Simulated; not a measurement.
# Ru (P6_3/mmc): a series of runs

Runs on Ru. Level: BLYP. Tasks: single point, equation of state.

All numbers are computed with an electronic-structure code; they aren't measurements. Logs are shortened: lines on timing, memory, paths and dates and some standing lists are left out, and cuts for length are marked.

## 1. Starting point

It takes space group P6_3/mmc (No. 194, hexagonal). The conventional cell has a = 2.706 Å, b = 2.706 Å, c = 4.282 Å, α = 90.00°, β = 90.00°, γ = 120.00°. Around Ru (site symmetry -6m2) lie 12 Ru at 2.65 to 2.71 Å.

## 2. Single point, BLYP, 12.76 Å³/atom (volume scaled by 0.94)

File input.yaml:

```yaml
crystal:
  lattice:
    - [2.650564093, 0.0, 0.0]
    - [-1.3252820465, 2.2954558389, 0.0]
    - [0.0, 0.0, 4.1944897589]
  atoms:
    - { symbol: Ru, position: [0.6666666667, 0.3333333333, 0.75] }
    - { symbol: Ru, position: [0.3333333333, 0.6666666667, 0.25] }
hamiltonian:
  xc: blyp
  pseudopotentials: { kind: paw }
kpoints:
  mp_grid: { grid: [11, 11, 6] }
scf:
  occupations: { method: fermi_dirac, width: 0.05 }
output:
  forces: true
  stress: true
  eigenvalues: true
  write_density: true
  write_potential: true
  elf: true
  volumetric_format: npy
```

Potentials or basis: built-in PAW.

On the command line:

```sh
$ dft run input.yaml --threads 2 --pin off --max-ram 5120MiB --backend cpu --events-out ev --progress --plain --runs-dir out
```

Output:

```text
Warning: RAYON_NUM_THREADS=2 ignored (pool sized by the plan → 2); use --threads N
Engine: dft, x86_64-unknown-linux-gnu
Pseudopotentials: kind: paw
Pseudopotential: Ru, paw, valence charge 16, recommended cutoff 420 eV (normal), Ru.paw
Functional definition: BLYP
  parameter beta = 0.0042
  parameter a = 0.04918
  parameter b = 0.132
  parameter c = 0.2533
  parameter d = 0.349
  exchange = b88_x(beta = beta)
  correlation = lyp_c(a = a, b = b, c = c, d = d)
Crystal: 2 atoms, lattice volume = 25.520 Å³
Basis set: ecut = 420 eV, 525 PW (Γ), exchange–correlation on 36×36×60 points (8 copies of the dense FFT grid, shifted against one another)
Bands: 20, of which v1, the nominal top of the filled ones, is band 16 counted from 1 (15 counted from 0)
Symmetry: 24 space group operations
Space group: P63/mmc (ITA 194), of the structure as read, at distance tolerance 2.9e-5 Å
k-points: 64 of 726
Non-local potential: Ru, projectors of the file, l = 0: 3, l = 1: 2, l = 2: 2, l = 3: 1
PAW form: soft (Blöchl's): semilocal exchange-correlation on the pseudo side does not see the compensation charge
PAW frozen core: Ru, regenerated for the run's functional, and the local potential with it (the file was generated under x = pbe(κ = 0.804, μ = 0.2195149727645171), c = pbe(β = 0.06672455060314922))
PAW one-centre angular grid: Ru, 590 points (default); XC on 64 Gauss nodes
Initial density: superposition of atomic densities (neutral atoms: chi_scale 0, normalization atom), corrected by the library's trained network
Initial wavefunctions: pseudopotential atomic-orbital guess
Functional: x = b88, c = lyp
SCF iter   1: F=—  HF=-11784.483827 eV  |F-HF|=—  |Δ(HF+E_count)|=         —  Δρ=1.74e-2  dr2=6.57e-2  ethr=1.77e-3  ⟨swp⟩=5.1  Hψ=5101  notcnv=0
preconditioner: auto → none  [metal: Δε(μ)=0.015 eV  Ē_g=6.268 eV  σ=0.050 eV  W_gap=0.08  n_scr=8 (ndim 8)  ℏωp=29.4 eV  f_vac=0.000  D(μ)=1.95/eV (n_scr^D=22)  sad-step TF]
SCF iter   2: F=—  HF=-11784.474155 eV  |F-HF|=—  |Δ(HF+E_count)|=   9.67e-3  Δρ=9.60e-3  dr2=1.95e-2  ethr=2.05e-4  ⟨swp⟩=2.0  Hψ=2026  notcnv=0  defer=3
SCF iter   3: F=—  HF=-11784.470716 eV  |F-HF|=—  |Δ(HF+E_count)|=   3.44e-3  Δρ=9.38e-4  dr2=8.83e-5  ethr=6.08e-5  ⟨swp⟩=2.1  Hψ=2083  notcnv=0  defer=3
SCF iter   4: F=—  HF=-11784.470734 eV  |F-HF|=—  |Δ(HF+E_count)|=   1.75e-5  Δρ=1.31e-4  dr2=1.39e-6  ethr=2.76e-7  ⟨swp⟩=2.5  Hψ=2129  notcnv=0  defer=3
SCF iter   5: F=—  HF=-11784.470734 eV  |F-HF|=—  |Δ(HF+E_count)|=   5.77e-7  Δρ=4.28e-5  dr2=1.18e-7  ethr=4.35e-9  ⟨swp⟩=2.0  Hψ=2310  notcnv=0  defer=3
SCF iter   6: F=-11784.470734 eV  HF=-11784.470734 eV  |F-HF|=3.71e-9  |Δ(HF+E_count)|=   1.27e-7  Δρ=8.26e-6  dr2=6.55e-9  ethr=3.13e-10  ⟨swp⟩=7.6  Hψ=7594  notcnv=0
SCF 1 converged in 6 iterations: F = -11784.470734 eV  dr2 = 6.55e-9
SCF converged after 6 iterations
Free energy (F): -11784.470734 eV
Harris-Foulkes:  -11784.470734 eV  (|F-HF|=3.71e-9)
Internal energy: -11784.455311 eV  (E = F + TS)
E sigma→0 (E₀):  -11784.463023 eV
Entropy (-TS):   -0.015423 eV (-7.712 meV/atom)
Fermi energy:    25.816379 eV
--- Per-component energies (eV) ---
  E_band       = -35.184366
  E_kinetic    = 1037.776008
  E_local      = -2396.067727  (includes V_loc(G=0)·N_el)
  E_nonlocal   = 687.978819
  E_hartree    = 775.289281
  E_xc         = -377.080237
  E_vxc        = -472.982196  (∫ρ·V_xc dr)
  E_paw        = -6957.079407  (= ΣΔE_a)
  E_vpaw       = -442.467858  (= ΣTr[D̂ρ^β])
  E_aug_tail   = -0.000472  (compensation charges beyond the density's cutoff)
  E_ewald      = -4555.449726
  E_core_change = 0.178150  (= ΣΔE_core)
  E_smearing   = -0.015423  (= −TS)
  E_closure    = -0.000000  (closes the sum)
  Σ components = -11784.470734   (vs F -11784.470734, Δ=0.00e0)
--- Forces (eV/Å), atoms counted from 1 ---
  atom   1  Ru     0.00000000    -0.00000000     0.00000000
  atom   2  Ru    -0.00000000     0.00000000     0.00000000
  max |Σ_I F_I| component: 2.31e-18 eV/Å
--- Stress (GPa, compression-positive) ---
       43.813985       0.000000       0.000000
       -0.000000      43.813985       0.000000
        0.000000       0.000000      45.399180
  P = ⅓ Tr σ = 44.3424 GPa (443.424 kbar)
--- Band table (eV; the first three rows and the last of 64) ---
  k-point 0: bands = ["-47.3610", "-47.0957", "-17.9736", "-16.8336", "-16.8336", "-16.6271", "-16.6271", "-16.5721", "17.7564", "19.2656", "23.0299", "23.0299", "23.2242", "23.7714", "23.7714", "24.3429", "24.3429", "27.1670", "27.1670", "27.5658"]
  k-point 1: bands = ["-47.3435", "-47.1138", "-17.8843", "-16.8199", "-16.8199", "-16.6711", "-16.6410", "-16.6410", "18.0832", "19.3851", "22.8655", "22.8655", "23.0684", "23.5817", "23.5817", "24.7728", "24.7728", "26.5389", "27.1772", "27.1772"]
  k-point 2: bands = ["-47.2957", "-47.1631", "-17.6372", "-16.9373", "-16.7824", "-16.7824", "-16.6791", "-16.6791", "18.9197", "19.6496", "22.7338", "22.7338", "22.7883", "23.1848", "23.1848", "24.5785", "25.6265", "25.6265", "27.0157", "27.0157"]
  k-point 63: bands = ["-47.0752", "-47.0752", "-17.7029", "-17.7029", "-17.3310", "-17.3310", "-16.8166", "-16.8166", "20.6319", "20.6319", "21.6234", "21.6234", "23.0288", "23.0288", "24.6772", "24.6772", "27.2818", "27.2818", "34.3400", "34.3400"]
```

It took 0.85 s on 2 threads of Intel Xeon Platinum 8488C (Sapphire Rapids), shared host; peak memory 0.39 GiB.

What came out:

- Free energy: -11784.4707 eV
- Pressure: 44.3 GPa
- Band gap on the k mesh: none (metal or under the smearing width)

Caveat: the PAW data sets come from PBE, with cores solved anew for the run's functional, which leaves a small shift of forces and pressure.

## 3. Single point, BLYP, 13.03 Å³/atom (volume scaled by 0.96)

Changes to input.yaml since step 2:

```diff
@@ -2,5 +2,5 @@
   lattice:
-    - [2.650564093, 0.0, 0.0]
-    - [-1.3252820465, 2.2954558389, 0.0]
-    - [0.0, 0.0, 4.1944897589]
+    - [2.6692306523, 0.0, 0.0]
+    - [-1.3346153261, 2.3116215535, 0.0]
+    - [0.0, 0.0, 4.2240293924]
   atoms:
@@ -19,5 +19 @@
   eigenvalues: true
-  write_density: true
-  write_potential: true
-  elf: true
-  volumetric_format: npy
```

Potentials or basis: built-in PAW.

On the command line:

```sh
$ dft run input.yaml --threads 2 --pin off --max-ram 5120MiB --backend cpu --events-out ev --progress --plain --runs-dir out
```

Wall time 0.65 s (2 threads of Intel Xeon Platinum 8488C (Sapphire Rapids), shared host); peak memory 0.39 GiB.

It converged, with:

| Quantity | Value |
| --- | --- |
| Free energy | -11784.6047 eV |
| Pressure | 34.9 GPa |
| Band gap on the k mesh | none (metal or under the smearing width) |

Caveat: the PAW data sets come from PBE, with cores solved anew for the run's functional, which leaves a small shift of forces and pressure.

## 4. Single point, BLYP, 13.30 Å³/atom (volume scaled by 0.98)

Changes to input.yaml since step 3:

```diff
@@ -2,5 +2,5 @@
   lattice:
-    - [2.6692306523, 0.0, 0.0]
-    - [-1.3346153261, 2.3116215535, 0.0]
-    - [0.0, 0.0, 4.2240293924]
+    - [2.6876397213, 0.0, 0.0]
+    - [-1.3438198606, 2.3275642749, 0.0]
+    - [0.0, 0.0, 4.2531615502]
   atoms:
@@ -19 +19,5 @@
   eigenvalues: true
+  write_density: true
+  write_potential: true
+  elf: true
+  volumetric_format: npy
```

On the command line:

```sh
$ dft run input.yaml --threads 2 --pin off --max-ram 5120MiB --backend cpu --events-out ev --progress --plain --runs-dir out
```

Run time: 0.85 s. Hardware: 2 threads of Intel Xeon Platinum 8488C (Sapphire Rapids), shared host; peak memory 0.4 GiB.

The run converged. Its results:

```yaml
Free_energy: -11784.7083 eV
Pressure: 26.4 GPa
Band_gap_on_the_k_mesh: none (metal or under the smearing width)
```

Caveat: the PAW data sets come from PBE, with cores solved anew for the run's functional, which leaves a small shift of forces and pressure.

## 5. Single point, BLYP, 13.57 Å³/atom

Changes to input.yaml since step 4:

```diff
@@ -2,5 +2,5 @@
   lattice:
-    - [2.6876397213, 0.0, 0.0]
-    - [-1.3438198606, 2.3275642749, 0.0]
-    - [0.0, 0.0, 4.2531615502]
+    - [2.7058, 0.0, 0.0]
+    - [-1.3529, 2.3432915376, 0.0]
+    - [0.0, 0.0, 4.2819]
   atoms:
```

On the command line:

```sh
$ dft run input.yaml --threads 2 --pin off --max-ram 5120MiB --backend cpu --events-out ev --progress --plain --runs-dir out
```

Run time: 0.87 s. Hardware: 2 threads of Intel Xeon Platinum 8488C (Sapphire Rapids), shared host; peak memory 0.4 GiB.

It converged, with:

```yaml
Free_energy: -11784.7847 eV
Pressure: 18.8 GPa
Band_gap_on_the_k_mesh: none (metal or under the smearing width)
```

Caveat: the PAW data sets come from PBE, with cores solved anew for the run's functional, which leaves a small shift of forces and pressure.

## 6. Single point, BLYP, 13.85 Å³/atom (volume scaled by 1.02)

Changes to input.yaml since step 5:

```diff
@@ -2,5 +2,5 @@
   lattice:
-    - [2.7058, 0.0, 0.0]
-    - [-1.3529, 2.3432915376, 0.0]
-    - [0.0, 0.0, 4.2819]
+    - [2.7237197275, 0.0, 0.0]
+    - [-1.3618598638, 2.3588104769, 0.0]
+    - [0.0, 0.0, 4.3102577801]
   atoms:
@@ -19,5 +19 @@
   eigenvalues: true
-  write_density: true
-  write_potential: true
-  elf: true
-  volumetric_format: npy
```

Potentials or basis: built-in PAW.

On the command line:

```sh
$ dft run input.yaml --threads 2 --pin off --max-ram 5120MiB --backend cpu --events-out ev --progress --plain --runs-dir out
```

It took 0.67 s on 2 threads of Intel Xeon Platinum 8488C (Sapphire Rapids), shared host; peak memory 0.4 GiB.

Results (log left out):

```yaml
Free_energy: -11784.8368 eV
Pressure: 12.0 GPa
Band_gap_on_the_k_mesh: none (metal or under the smearing width)
```

Caveat: the PAW data sets come from PBE, with cores solved anew for the run's functional, which leaves a small shift of forces and pressure.

## 7. Single point, BLYP, 14.12 Å³/atom (volume scaled by 1.04)

Changes to input.yaml since step 6:

```diff
@@ -2,5 +2,5 @@
   lattice:
-    - [2.7237197275, 0.0, 0.0]
-    - [-1.3618598638, 2.3588104769, 0.0]
-    - [0.0, 0.0, 4.3102577801]
+    - [2.7414067149, 0.0, 0.0]
+    - [-1.3707033574, 2.3741278572, 0.0]
+    - [0.0, 0.0, 4.3382472512]
   atoms:
@@ -19 +19,5 @@
   eigenvalues: true
+  write_density: true
+  write_potential: true
+  elf: true
+  volumetric_format: npy
```

On the command line:

```sh
$ dft run input.yaml --threads 2 --pin off --max-ram 5120MiB --backend cpu --events-out ev --progress --plain --runs-dir out
```

Run time: 0.88 s. Hardware: 2 threads of Intel Xeon Platinum 8488C (Sapphire Rapids), shared host; peak memory 0.4 GiB.

Results (log left out):

| Property | Result |
| --- | --- |
| Free energy | -11784.8671 eV |
| Pressure | 6.0 GPa |
| Band gap on the k mesh | none (metal or under the smearing width) |

Caveat: the PAW data sets come from PBE, with cores solved anew for the run's functional, which leaves a small shift of forces and pressure.

## 8. Single point, BLYP, 14.39 Å³/atom (volume scaled by 1.06)

Changes to input.yaml since step 7:

```diff
@@ -2,5 +2,5 @@
   lattice:
-    - [2.7414067149, 0.0, 0.0]
-    - [-1.3707033574, 2.3741278572, 0.0]
-    - [0.0, 0.0, 4.3382472512]
+    - [2.7588683749, 0.0, 0.0]
+    - [-1.3794341875, 2.3892500984, 0.0]
+    - [0.0, 0.0, 4.3658801443]
   atoms:
@@ -19,5 +19 @@
   eigenvalues: true
-  write_density: true
-  write_potential: true
-  elf: true
-  volumetric_format: npy
```

On the command line:

```sh
$ dft run input.yaml --threads 2 --pin off --max-ram 5120MiB --backend cpu --events-out ev --progress --plain --runs-dir out
```

Wall time 0.69 s (2 threads of Intel Xeon Platinum 8488C (Sapphire Rapids), shared host); peak memory 0.4 GiB.

It converged, with:

```
Free energy            : -11784.8780 eV
Pressure               : 0.6 GPa
Band gap on the k mesh : none (metal or under the smearing width)
```

Caveat: the PAW data sets come from PBE, with cores solved anew for the run's functional, which leaves a small shift of forces and pressure.

## 9. Equation of state, BLYP

Potentials or basis: built-in PAW.

No new run: the results of the series are fitted here.

What came out:

- Equilibrium volume: 14.42 Å³/atom (rough: see the caveat)
- Bulk modulus at fixed shape and positions: 270 GPa (rough)

Energy against volume, from the lowest point:
```csv
volume (Å³/atom),energy (meV/atom)
12.760,203.65
13.032,136.68
13.303,84.88
13.575,46.67
13.846,20.62
14.118,5.44
14.389,0.00
```

Caveat: the potentials were made for another functional, which shifts forces and pressure; the minimum lies near or beyond the end of the volumes run; the cell was scaled at fixed shape and fractional positions, which overstates the stiffness of a crystal with free parameters, most of all of layers and chains.
